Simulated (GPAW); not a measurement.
Ti2P: single point with PBEsol

Crystal: Ti2P.

```
Ti P
1.0
     6.60497    0.00000    0.00000
    -3.30248    5.72007    0.00000
     0.00000    0.00000    3.50638
Ti P
6 3
Direct
  0.00000 0.59164 0.00000
  0.40836 0.40836 0.00000
  0.59164 0.00000 0.00000
  0.74603 0.74603 0.50000
  0.25397 0.00000 0.50000
  0.00000 0.25397 0.50000
  0.33333 0.66667 0.50000
  0.66667 0.33333 0.50000
  0.00000 0.00000 0.00000
```

The cell comes from a database or a generator and needn't be the stable form of this composition.

* Program: GPAW 26.7.0
* Task: single point
* Functional: PBEsol
* Potentials or basis: PAW data sets generated in the run's folder for this functional
* Cutoff: 600 eV
* Basis: pw
* k mesh: 5 × 5 × 8
* Occupations: fermi-dirac, width 0.05 eV
* Spin: no spin polarisation
* Maxiter: 150

```json
{
  "Pressure": "-4.2 GPa",
  "Largest force": "0.017 eV/Å",
  "Band gap on the k mesh": "none (metal or under the smearing width)"
}
```

Forces on the atoms (eV/Å):
```
Ti  -0.008  0.015  0.000
Ti  -0.008 -0.015  0.000
Ti   0.017  0.000  0.000
Ti   0.008  0.013  0.000
Ti  -0.015  0.000  0.000
Ti   0.008 -0.013  0.000
P    0.000  0.000  0.000
P    0.000  0.000  0.000
P    0.000  0.000  0.000
```

Stress tensor (GPa, compression positive):
```
-4.04  0.00  0.00
 0.00 -4.04  0.00
 0.00  0.00 -4.53
```

Levels at points of the mesh, in eV from the Fermi level:
| k point | band 39 | band 40 | band 41 | band 42 | band 43 | band 44 | band 45 | band 46 | band 47 | band 48 |
| --- | --- | --- | --- | --- | --- | --- | --- | --- | --- | --- |
| (0.00, 0.00, 0.00) | -1.28 | -1.14 | -1.14 | -1.09 | -0.39 | -0.39 | 0.13 | 0.13 | 0.84 | 1.00 |
| (0.00, 0.00, 0.50) | -1.41 | -1.41 | -1.21 | -0.83 | -0.83 | -0.06 | 0.16 | 0.16 | 0.36 | 1.61 |

Wall time 4.1 min on 1 thread of Arm Neoverse V1, on a shared host, peak memory 0.37 GiB.
